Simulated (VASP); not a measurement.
# HfS3 (P2_1/m) in VASP: further runs, part 2 of 2

VASP 6.6.1.

## 3. Single point, LDA

This run uses another cell than the first one, of 18.19 Å³/atom, 0.947 times its volume.

INCAR

```
SYSTEM = HfS3
  ALGO = Fast
  EDIFF = 1E-6
  ENCUT = 520
  GGA = CA
  ISIF = 2
  ISMEAR = 0
  LASPH = .TRUE.
  LCHARG = .FALSE.
  LREAL = .FALSE.
  LWAVE = .FALSE.
  NBANDS = 38
  NELM = 100
  PREC = Accurate
  SIGMA = 0.01
```

KPOINTS

```
k-points
0
G
  6 8 4
  0 0 0
```

POSCAR

```
HfS3
1.0
    4.9040640083      0.0000000000      0.0221930106
    0.0000000000      3.5054670048      0.0000000000
   -1.1121578978      0.0000000000      8.4590179105
Hf S
2 6
Direct
    0.2850650416      0.7500000000      0.6616363507
    0.7149349584      0.2500000000      0.3383636493
    0.8809647809      0.7500000000      0.1545895161
    0.1190352191      0.2500000000      0.8454104839
    0.2372349316      0.2500000000      0.4433038731
    0.7627650684      0.7500000000      0.5566961269
    0.5429238035      0.2500000000      0.8367981507
    0.4570761965      0.7500000000      0.1632018493
```

Potentials or basis: VASP PAW LDA potentials, release 64 (Hf_pv, S).

On the command line:

```sh
> cat potpaw_LDA.64/Hf_pv/POTCAR potpaw_LDA.64/S/POTCAR > POTCAR
> mpirun -np 1 vasp_std > vasp.out
```

OUTCAR:

```text
SYSTEM = HfS3
   EDIFF = 1E-6
   ENCUT = 520
   GGA = CA
   ISIF = 2
   ISMEAR = 0
   LASPH = .TRUE.
   LREAL = .FALSE.
   NELM = 100
   PREC = Accurate

 ion  position               nearest neighbor table
   1  0.285  0.750  0.662-   7 2.54   7 2.54   5 2.55   5 2.55   4 2.55   4 2.55   6 2.60   6 2.61

   2  0.715  0.250  0.338-   8 2.54   8 2.54   6 2.55   6 2.55   3 2.55   3 2.55   5 2.60   5 2.61

   3  0.881  0.750  0.155-   8 2.09   2 2.55   2 2.55
   4  0.119  0.250  0.845-   7 2.09   1 2.55   1 2.55
   5  0.237  0.250  0.443-   1 2.55   1 2.55   2 2.60   2 2.61
   6  0.763  0.750  0.557-   2 2.55   2 2.55   1 2.60   1 2.61
   7  0.543  0.250  0.837-   4 2.09   1 2.54   1 2.54
   8  0.457  0.750  0.163-   3 2.09   2 2.54   2 2.54

  LATTYP: Found a simple monoclinic cell.
 ALAT       =     4.9041142245
 B/A-ratio  =     0.7148012555
 C/A-ratio  =     1.7397261387
 COS(beta)  =    -0.1258660787

  Lattice vectors:

 A1 = (   4.9040640083,   0.0000000000,   0.0221930106)
 A2 = (   0.0000000000,   3.5054670048,   0.0000000000)
 A3 = (  -1.1121578978,   0.0000000000,   8.4590179105)

Analysis of symmetry for initial positions (statically):
=====================================================================
 Subroutine PRICEL returns:
 Original cell was already a primitive cell.

 Routine SETGRP: Setting up the symmetry group for a
 simple monoclinic supercell.

 Subroutine GETGRP returns: Found  4 space group operations
 (whereof  2 operations were pure point group operations)
 out of a pool of  4 trial point group operations.

The static configuration has the point symmetry S_2 .
 The point group associated with its full space group is C_2h.

Analysis of symmetry for dynamics (positions and initial velocities):
=====================================================================
 Subroutine PRICEL returns:
 Original cell was already a primitive cell.

 Routine SETGRP: Setting up the symmetry group for a
 simple monoclinic supercell.

 Subroutine GETGRP returns: Found  4 space group operations
 (whereof  2 operations were pure point group operations)
 out of a pool of  4 trial point group operations.

The dynamic configuration has the point symmetry S_2 .
 The point group associated with its full space group is C_2h.

 Subroutine INISYM returns: Found  4 space group operations
 (whereof  2 operations are pure point group operations),
 and found     1 'primitive' translations

----------------------------------------------------------------------------------------

                                     Primitive cell

  volume of cell :     145.5058

  direct lattice vectors                    reciprocal lattice vectors
     4.904064008  0.000000000  0.022193011     0.203791257  0.000000000  0.026793661
     0.000000000  3.505467005  0.000000000     0.000000000  0.285268696  0.000000000
    -1.112157898  0.000000000  8.459017911    -0.000534665  0.000000000  0.118146737

  length of vectors
     4.904114225  3.505467005  8.531815704     0.205545072  0.285268696  0.118147947

  position of ions in fractional coordinates (direct lattice)
     0.285065042  0.750000000  0.661636351
     0.714934958  0.250000000  0.338363649
[... 51 lines left out ...]
  0.166667  0.125000  0.000000      4.000000
[... 16 lines left out ...]
  0.333333  0.000000  0.250000      2.000000
  0.500000  0.000000  0.250000      2.000000
 [... further k-points ...]
   k-points           NKPTS =     70   k-points in BZ     NKDIM =     70   number of bands    NBANDS=     38
   number of dos      NEDOS =    301   number of ions     NIONS =      8
   total plane-waves  NPLWV =  64512
   dimension x,y,z NGX =    36 NGY =   28 NGZ =   64
   dimension x,y,z NGXF=    72 NGYF=   56 NGZF=  128
   ions per type =               2   6
   NGX,Y,Z   is equivalent  to a cutoff of  12.20, 13.28, 12.47 a.u.
   NGXF,Y,Z  is equivalent  to a cutoff of  24.41, 26.56, 24.94 a.u.
 SYSTEM =  HfS3
   PREC   = accura    normal or accurate (medium, high low for compatibility)
   ISTART =      0    job   : 0-new  1-cont  2-samecut
   ICHARG =      2    charge: 1-file 2-atom 10-const
   ISPIN  =      1    spin polarized calculation?
   LNONCOLLINEAR =      F non collinear calculations
   LSORBIT =      F    spin-orbit coupling
   LASPH  =      T    aspherical Exc in radial PAW
   ENCUT  =  520.0 eV  38.22 Ry    6.18 a.u.   9.12  6.52 15.86*2*pi/ulx,y,z
   NELM   =    100;   NELMIN=  2; NELMDL= -5     # of ELM steps
   EDIFF  = 0.1E-05   stopping-criterion for ELM
   LREAL  =      F    real-space projection
   EDIFFG = 0.1E-04   stopping-criterion for IOM
   NSW    =      0    number of steps for IOM
   IBRION =     -1    ionic relax: 0-MD 1-quasi-New 2-CG
   NFREE  =      0    steps in history (QN), initial steepest desc. (CG)
   ISIF   =      2    stress and relaxation
   ISYM   =      2    0-nonsym 1-usesym 2-fastsym
   POTIM  = 0.5000    time-step for ionic-motion
   TEBEG  =    0.0;   TEEND  =   0.0 temperature during run
   PSTRESS=    0.0 pullay stress
   NELECT =      56.0000    total number of electrons
   NUPDOWN=      -1.0000    fix difference up-down
   EMIN   =  10.00;   EMAX   =-10.00  energy-range for DOS
   EFERMI =   0.00;   METHOD = LEGACY
   ISMEAR =     0;   SIGMA  =   0.01  broadening in eV -4-tet -1-fermi 0-gaus
   EFERMI_NEDOS =   21; number of points for ismear=-14 and -15
   IALGO  =     68    algorithm
   IMIX   =      4    mixing-type and parameters
     AMIX     =   0.40;   BMIX     =  1.00
     AMIX_MAG =   1.60;   BMIX_MAG =  1.00
  volume/ion in A,a.u.               =      18.19       122.74
  Fermi-wavevector in a.u.,A,eV,Ry     =   1.190814  2.250313 19.293591  1.418039
  Thomas-Fermi vector in A             =   2.326890
   LORBIT       =      0    0 simple, 1 ext, 2 COOP (PROOUT), +10 PAW based schemes
   GGA     = CA    functional components
   LHFCALC =     F    Hartree Fock is set to
   AEXX    =    0.0000 exact exchange contribution
   IVDW    =     0    specifies the selected vdW correction
   LEPSILON=     F    determine dielectric tensor
   LRPA    =     F    only Hartree local field effects (RPA)
 non-spin polarized calculation
 RMM-DIIS sequential band-by-band and
 Gauss-broadening in eV      SIGMA  =   0.01
  energy-cutoff  :      520.00
  volume of cell :      145.51
 maximum number of plane-waves:      3949
   NGX = 19   NGY = 13   NGZ = 31

 number of electron      55.9999997 magnetization

 Free energy of the ion-electron system (eV)
  ---------------------------------------------------
  ext. energy  EPLUGINS =         0.00000000
  ---------------------------------------------------
  free energy    TOTEN  =       -59.73221989 eV

  energy without entropy =      -59.73221989  energy(sigma->0) =      -59.73221989

 E-fermi :   5.5724     XC(G=0): -10.8727

 val. band max:        5.4172631623   @ k =   0.1667   0.0000   0.0000
 cond. band min:       6.0489248880   @ k =   0.5000   0.0000   0.0000
 fundamental gap:      0.6316617256
 Fermi energy:         5.5724069687

 k-point     1 :       0.0000    0.0000    0.0000
  band No.  band energies     occupation
      1     -24.9069      2.00000
      2     -24.8632      2.00000
      3     -24.7655      2.00000
      4     -24.7548      2.00000
      5     -24.6888      2.00000
      6     -24.6609      2.00000
[... 973 lines left out ...]
     37      10.3098      0.00000
     38      10.3574      0.00000

 [... further k-points ...]

------------------------ aborting loop because EDIFF is reached ----------------------------------------

  FORCE on cell =-STRESS in cart. coord.  units (eV):
  Direction    XX          YY          ZZ          XY          YZ          ZX
  --------------------------------------------------------------------------------------
  -------------------------------------------------------------------------------------
  Total        2.0573070      2.4050702      2.3851763      0.0000000      0.0000000      0.0123578
  in kB       22.6531919     26.4824437     26.2633901      0.0000000      0.0000000      0.1360723
  external PRESSURE =      25.1330085 kB  Pullay stress =       0.0000000 kB

 VOLUME and BASIS-vectors are now :
 -----------------------------------------------------------------------------
  energy-cutoff  :      520.00
  volume of cell :      145.51
      direct lattice vectors                 reciprocal lattice vectors
     4.904064008  0.000000000  0.022193011     0.203791257  0.000000000  0.026793661
     0.000000000  3.505467005  0.000000000     0.000000000  0.285268696  0.000000000
    -1.112157898  0.000000000  8.459017911    -0.000534665  0.000000000  0.118146737

 POSITION                                       TOTAL-FORCE (eV/Angst)
 -----------------------------------------------------------------------------------
      0.66213      2.62910      5.60312         0.000879     -0.000000      0.005896
      3.12977      0.87637      2.87809        -0.000879     -0.000000     -0.005896
      4.14838      2.62910      1.32723        -0.139238     -0.000000      0.030842
     -0.35647      0.87637      7.15398         0.139238      0.000000     -0.030842
      0.67039      0.87637      3.75518         0.000087     -0.000000      0.009285
      3.12151      2.62910      4.72603        -0.000087      0.000000     -0.009285
      1.73188      0.87637      7.09054        -0.139678      0.000000     -0.023305
      2.06002      2.62910      1.39067         0.139678     -0.000000      0.023305
 -----------------------------------------------------------------------------------
    total drift:                               -0.000000     -0.000000     -0.000000

  FREE ENERGIE OF THE ION-ELECTRON SYSTEM (eV)
  ---------------------------------------------------
  free  energy   TOTEN  =       -59.7322198871 eV

  energy  without entropy=      -59.7322198871  energy(sigma->0) =      -59.73221989
```

It took 4.1 min on 1 thread of Intel Xeon Platinum 8488C (Sapphire Rapids), shared host; peak memory 0.39 GiB.

Results:

- Free energy: -59.7322 eV
- Pressure: 2.5 GPa
- Largest force: 0.143 eV/Å
- Band gap on the k mesh: 0.63 eV, indirect (least direct gap 0.76 eV)

Forces in eV/Å, atoms in the order of the input:
```
Hf   0.001  0.000  0.006
Hf  -0.001  0.000 -0.006
S   -0.139  0.000  0.031
S    0.139  0.000 -0.031
S    0.000  0.000  0.009
S    0.000  0.000 -0.009
S   -0.140  0.000 -0.023
S    0.140  0.000  0.023
```

Caveat: spin-orbit coupling is left out, which moves the levels of the heavy elements.
